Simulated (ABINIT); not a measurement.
# LaP (Fm-3m) in ABINIT: notebook

One crystal, LaP, is run at these levels: PBE, LDA, PBEsol, rPW86PBE; tasks: band structure.

Program: ABINIT 10.8.3 (patched build). These are calculated values, not measurements. Logs are shortened: lines on timing, memory, paths and dates and some standing lists are left out, and cuts for length are marked. The log counts tension as positive stress, the text compression.

## Step 1: The crystal as given

The structure is cubic, space group Fm-3m (No. 225). Conventional cell: a = 6.025 Å, b = 6.025 Å, c = 6.025 Å, α = 90.00°, β = 90.00°, γ = 90.00°. La (site symmetry m-3m) is surrounded by 6 P at 3.01 Å. P (site symmetry m-3m) has 6 La at 3.01 Å as nearest neighbours.

## Step 2: Band structure, PBE

Contents of run.abi:

```
# Datasets: ground state, then fixed potential
ndtset 2

# Pseudopotentials
pp_dirpath "./"
pseudos "La.GGA_PBE-JTH.xml, P.GGA_PBE-JTH.xml"

# Structure
acell 3*1.0 Angstrom
rprim
     0.0000000000     3.0125000000     3.0125000000
     3.0125000000     0.0000000000     3.0125000000
     3.0125000000     3.0125000000     0.0000000000
ntypat 2
znucl 57 15
natom 2
typat 1 2
xred
     0.0000000000     0.0000000000     0.0000000000
     0.5000000000     0.5000000000     0.5000000000

# Plane-wave basis
ecut 680.284656 eV
pawecutdg 47.0

# Exchange and correlation
ixc 11

# Bands and occupations
occopt 3
tsmear 0.05 eV

# SCF cycle
nstep 100

# Output
iomode 3
prtwf 0
prteig 0
prtebands 0
prtden1 1

# Dataset 1
kptopt1 1
ngkpt1 8 8 8
nshiftk1 1
shiftk1 0.0 0.0 0.0
nband1 15
tolvrs1 1.0e-9

# Dataset 2: bands along G-X-W-K-G-L-U-W-L-K
iscf2 -2
getden2 1
nband2 19
nbdbuf2 2
tolwfr2 1.0e-12
kptopt2 -9
ndivsm2 6
prteig2 1
prtvol2 -3
kptbounds2
     0.0000000000     0.0000000000     0.0000000000
     0.5000000000     0.0000000000     0.5000000000
     0.5000000000     0.2500000000     0.7500000000
     0.3750000000     0.3750000000     0.7500000000
     0.0000000000     0.0000000000     0.0000000000
     0.5000000000     0.5000000000     0.5000000000
     0.6250000000     0.2500000000     0.6250000000
     0.5000000000     0.2500000000     0.7500000000
     0.5000000000     0.5000000000     0.5000000000
     0.3750000000     0.3750000000     0.7500000000
```

Potentials or basis: JTH PAW PBE v2.0.

Run with:

```
$ abinit run.abi > log 2>&1
```

run.abo:

```text
.Version 10.8.3 of ABINIT
 DATASET    1 : space group Fm -3 m (#225); Bravais cF (face-center cubic)
================================================================================
 Values of the parameters that define the memory need for DATASET  1.
     intxc =       0    ionmov =       0      iscf =      17    lmnmax =      32
     lnmax =       8     mgfft =      40  mpssoang =       4    mqgrid =    3001
     natom =       2  nloc_mem =       2    nspden =       1   nspinor =       1
    nsppol =       1      nsym =      48    n1xccc =       1    ntypat =       2
    occopt =       3   xclevel =       2
       mpw =        2219          nfft =       64000          nkpt =          29
 PAW method is used; the additional fine FFT grid is defined by:
   mgfftf=        50    nfftf =    125000
================================================================================
================================================================================

 DATASET    2 : space group Fm -3 m (#225); Bravais cF (face-center cubic)
================================================================================
 Values of the parameters that define the memory need for DATASET  2.
     intxc =       0    ionmov =       0      iscf =      -2    lmnmax =      32
     lnmax =       8     mgfft =      40  mpssoang =       4    mqgrid =    3001
     natom =       2  nloc_mem =       2    nspden =       1   nspinor =       1
    nsppol =       1      nsym =      48    n1xccc =       1    ntypat =       2
    occopt =       3   xclevel =       2
       mpw =        2222          nfft =       64000          nkpt =         103
 PAW method is used; the additional fine FFT grid is defined by:
   mgfftf=        50    nfftf =    125000
================================================================================
================================================================================

--------------------------------------------------------------------------------
------------- Echo of variables that govern the present computation ------------
--------------------------------------------------------------------------------
 -outvars: echo values of preprocessed input variables --------
            acell      1.8897261259E+00  1.8897261259E+00  1.8897261259E+00 Bohr
              amu      1.38905500E+02  3.09737620E+01
             ecut      2.50000000E+01 Hartree
           getden1          0
           getden2          1
             iscf1         17
             iscf2         -2
              ixc          11
           jdtset        1    2
           kptopt1          1
           kptopt2         -9
         kptrlatt        8    0    0      0    8    0      0    0    8
          kptrlen1     6.44066792E+01
          kptrlen2     3.00000000E+01
            natom           2
            nband1         15
            nband2         19
           nbdbuf1          0
           nbdbuf2          2
           ndtset           2
[... 1141 lines left out ...]
 Integrated electronic density in atomic spheres:
 ------------------------------------------------
 Atom  Sphere_radius  Integrated_density
    1        2.51647          7.89378366
    2        1.60765          1.57535988

================================================================================

 ----iterations are completed or convergence reached----

 Mean square residual over all n,k,spin=   56.732E-14; max=  99.973E-14
 reduced coordinates (array xred) for    2 atoms
       0.000000000000      0.000000000000      0.000000000000
       0.500000000000      0.500000000000      0.500000000000

 cartesian coordinates (angstrom) at end:
    1      0.00000000000000     0.00000000000000     0.00000000000000
    2      3.01250000000000     3.01250000000000     3.01250000000000
 length scales=  1.889726125908  1.889726125908  1.889726125908 bohr
              =  1.000000000000  1.000000000000  1.000000000000 angstroms
 Eigenvalues (hartree) for nkpt= 103  k points:
 kpt#   1, nband= 19, wtk=  1.00000, kpt=  0.0000  0.0000  0.0000 (reduced coord)
  -1.00763   -0.40175   -0.40175   -0.40175   -0.17719    0.16358    0.16358    0.16358
   0.22580    0.22580    0.22580    0.25686    0.25686    0.25869    0.27950    0.27950
   0.27950    0.30555    0.30555
 kpt#   2, nband= 19, wtk=  1.00000, kpt=  0.0294  0.0000  0.0294 (reduced coord)
  -1.00761   -0.40200   -0.40181   -0.40181   -0.17660    0.15970    0.16297    0.16297
   0.22451    0.22711    0.22711    0.25702    0.25861    0.25940    0.27958    0.27961
   0.27961    0.30570    0.30578
 kpt#   3, nband= 19, wtk=  1.00000, kpt=  0.0588  0.0000  0.0588 (reduced coord)
  -1.00755   -0.40272   -0.40200   -0.40200   -0.17489    0.14980    0.16136    0.16136
   0.22102    0.23079    0.23079    0.25750    0.26122    0.26218    0.27985    0.27994
   0.27994    0.30652    0.30663
 kpt#   4, nband= 19, wtk=  1.00000, kpt=  0.0882  0.0000  0.0882 (reduced coord)
  -1.00745   -0.40386   -0.40230   -0.40230   -0.17221    0.13701    0.15917    0.15917
   0.21605    0.23620    0.23620    0.25825    0.26353    0.26528    0.28030    0.28052
   0.28052    0.30786    0.30867
 kpt#   5, nband= 19, wtk=  1.00000, kpt=  0.1176  0.0000  0.1176 (reduced coord)
[... 381 lines left out ...]
   0.23257    0.26213    0.26458    0.27162    0.27346    0.27696    0.27884    0.29943
   0.33568    0.33916    0.38657
 kpt# 101, nband= 19, wtk=  1.00000, kpt=  0.4000  0.4000  0.7000 (reduced coord)
  -1.00541   -0.41912   -0.41347   -0.40630   -0.14415    0.08837    0.11835    0.12044
   0.22538    0.26333    0.26503    0.27152    0.27339    0.27687    0.27894    0.29721
   0.33836    0.34372    0.37852
 kpt# 102, nband= 19, wtk=  1.00000, kpt=  0.3875  0.3875  0.7250 (reduced coord)
  -1.00537   -0.41759   -0.41495   -0.40673   -0.14710    0.09513    0.12229    0.12256
   0.21805    0.26453    0.26557    0.27160    0.27334    0.27679    0.27914    0.29562
   0.34161    0.34903    0.37290
 kpt# 103, nband= 19, wtk=  1.00000, kpt=  0.3750  0.3750  0.7500 (reduced coord)
  -1.00534   -0.41700   -0.41530   -0.40710   -0.14957    0.10120    0.12360    0.12617
   0.21093    0.26565    0.26616    0.27180    0.27327    0.27675    0.27945    0.29454
   0.34528    0.35297    0.37252

== END DATASET(S) ==============================================================
================================================================================

 -outvars: echo values of variables after computation  --------
            acell      1.8897261259E+00  1.8897261259E+00  1.8897261259E+00 Bohr
           etotal1    -3.8789088877E+01
            fcart1    -0.0000000000E+00 -0.0000000000E+00 -0.0000000000E+00
                      -0.0000000000E+00 -0.0000000000E+00 -0.0000000000E+00
            rprim      0.0000000000E+00  3.0125000000E+00  3.0125000000E+00
                       3.0125000000E+00  0.0000000000E+00  3.0125000000E+00
                       3.0125000000E+00  3.0125000000E+00  0.0000000000E+00
           strten1    -4.0330764991E-05 -4.0330764991E-05 -4.0330764991E-05
                       0.0000000000E+00  0.0000000000E+00  0.0000000000E+00
           xangst      0.0000000000E+00  0.0000000000E+00  0.0000000000E+00
                       3.0125000000E+00  3.0125000000E+00  3.0125000000E+00
             xred      0.0000000000E+00  0.0000000000E+00  0.0000000000E+00
                       5.0000000000E-01  5.0000000000E-01  5.0000000000E-01
 Calculation completed.
```

It took 2.4 min on 1 thread of Arm Neoverse V1, shared host; peak memory 0.19 GiB.

Results:

- Free energy: -1055.5049 eV
- Pressure: 1.2 GPa
- Band gap on the k mesh: none (metal or under the smearing width)
- Valence electrons inside the program's atomic spheres: La 7.89; P 1.58

Levels at the corners of the path, in eV from the Fermi level:
| point | band 6 | band 7 | band 8 | band 9 | band 10 | band 11 |
| --- | --- | --- | --- | --- | --- | --- |
| Γ | 0.07 | 0.07 | 0.07 | 1.77 | 1.77 | 1.77 |
| X | -0.92 | -0.14 | -0.14 | -0.11 | 2.94 | 2.98 |
| W | -1.70 | -1.01 | -1.01 | 2.22 | 2.22 | 3.01 |
| K | -1.63 | -1.02 | -0.95 | 1.36 | 2.85 | 2.86 |
| Γ | 0.07 | 0.07 | 0.07 | 1.77 | 1.77 | 1.77 |
| L | -3.08 | -1.70 | -1.70 | 2.50 | 2.80 | 2.80 |
| U | -1.63 | -1.02 | -0.95 | 1.36 | 2.85 | 2.86 |
| W | -1.70 | -1.01 | -1.01 | 2.22 | 2.22 | 3.01 |
| L | -3.08 | -1.70 | -1.70 | 2.50 | 2.80 | 2.80 |
| K | -1.63 | -1.02 | -0.95 | 1.36 | 2.85 | 2.86 |

Caveat: spin-orbit coupling is left out, which moves the levels of the heavy elements.

## Step 3: Band structure, LDA

Edit run.abi of step 2 so:

```diff
@@ -5,3 +5,3 @@
 pp_dirpath "./"
-pseudos "La.GGA_PBE-JTH.xml, P.GGA_PBE-JTH.xml"
+pseudos "La.LDA_PW-JTH.xml, P.LDA_PW-JTH.xml"
 
@@ -22,3 +22,3 @@
 # Plane-wave basis
-ecut 680.284656 eV
+ecut 25.0
 pawecutdg 47.0
@@ -26,3 +26,3 @@
 # Exchange and correlation
-ixc 11
+ixc 7
 
@@ -30,3 +30,3 @@
 occopt 3
-tsmear 0.05 eV
+tsmear 0.00183747
```

Potentials or basis: JTH PAW LDA v2.0.

Run with:

```
$ abinit run.abi > log 2>&1
```

Wall time 2.4 min (1 thread of Arm Neoverse V1, shared host); peak memory 0.18 GiB.

The run converged. Its results:

* Free energy: -1061.4173 eV
* Pressure: -3.1 GPa
* Band gap on the k mesh: none (metal or under the smearing width)
* Valence electrons inside the program's atomic spheres: La 7.89; P 1.59

Levels at the corners of the path, in eV from the Fermi level:
```csv
point,band 5,band 6,band 7,band 8,band 9,band 10,band 11,band 12
Γ,-9.16,0.10,0.10,0.10,1.72,1.72,1.72,2.58
X,-8.77,-0.88,-0.16,-0.10,-0.10,2.86,2.89,2.97
W,-8.36,-1.67,-0.98,-0.98,2.16,2.16,2.92,2.92
K,-8.39,-1.62,-0.98,-0.91,1.32,2.77,2.78,2.93
Γ,-9.16,0.10,0.10,0.10,1.72,1.72,1.72,2.58
L,-7.65,-3.09,-1.67,-1.67,2.43,2.72,2.72,3.00
U,-8.39,-1.62,-0.98,-0.91,1.32,2.77,2.78,2.93
W,-8.36,-1.67,-0.98,-0.98,2.16,2.16,2.92,2.92
L,-7.65,-3.09,-1.67,-1.67,2.43,2.72,2.72,3.00
K,-8.39,-1.62,-0.98,-0.91,1.32,2.77,2.78,2.93
```

Caveat: spin-orbit coupling is left out, which moves the levels of the heavy elements.

## Step 4: Band structure, PBEsol

Edit run.abi of step 3 so:

```diff
@@ -5,3 +5,3 @@
 pp_dirpath "./"
-pseudos "La.LDA_PW-JTH.xml, P.LDA_PW-JTH.xml"
+pseudos "La.GGA_PBE-JTH.xml, P.GGA_PBE-JTH.xml"
 
@@ -26,3 +26,3 @@
 # Exchange and correlation
-ixc 7
+ixc -116133
 
@@ -41,2 +41,5 @@
 prtden1 1
+prtvha1 1
+prtvclmb1 1
+prtpot1 1
 
@@ -57,5 +60,4 @@
 kptopt2 -9
-ndivsm2 6
+ndivsm2 5
 prteig2 1
-prtvol2 -3
 kptbounds2
```

Potentials or basis: JTH PAW PBE v2.0.

Run with:

```
$ abinit run.abi > log 2>&1
```

Run time: 2.2 min. Hardware: 1 thread of Arm Neoverse V1, shared host; peak memory 0.18 GiB.

Results (log left out):

```yaml
Free_energy: -1055.7042 eV
Pressure: -1.5 GPa
Band_gap_on_the_k_mesh: none (metal or under the smearing width)
Valence_electrons_inside_the_program's_atomic_spheres: La 7.89; P 1.57
```

Levels at the corners of the path, in eV from the Fermi level:
```tsv
point	band 5	band 6	band 7	band 8	band 9	band 10	band 11	band 12
Γ	-9.17	0.11	0.11	0.11	1.74	1.74	1.74	2.61
X	-8.78	-0.91	-0.16	-0.11	-0.11	3.00	3.03	3.11
W	-8.38	-1.69	-1.00	-1.00	2.23	2.23	3.06	3.06
K	-8.40	-1.63	-1.01	-0.92	1.34	2.90	2.91	3.07
Γ	-9.17	0.11	0.11	0.11	1.74	1.74	1.74	2.61
L	-7.66	-3.10	-1.69	-1.69	2.52	2.85	2.85	3.14
U	-8.40	-1.63	-1.01	-0.92	1.34	2.90	2.91	3.07
W	-8.38	-1.69	-1.00	-1.00	2.23	2.23	3.06	3.06
L	-7.66	-3.10	-1.69	-1.69	2.52	2.85	2.85	3.14
K	-8.40	-1.63	-1.01	-0.92	1.34	2.90	2.91	3.07
```

Caveat: the PAW data sets were made with another functional, which shifts forces and pressure a little; spin-orbit coupling is left out, which moves the levels of the heavy elements.

(Continued in part 2 of 2.)
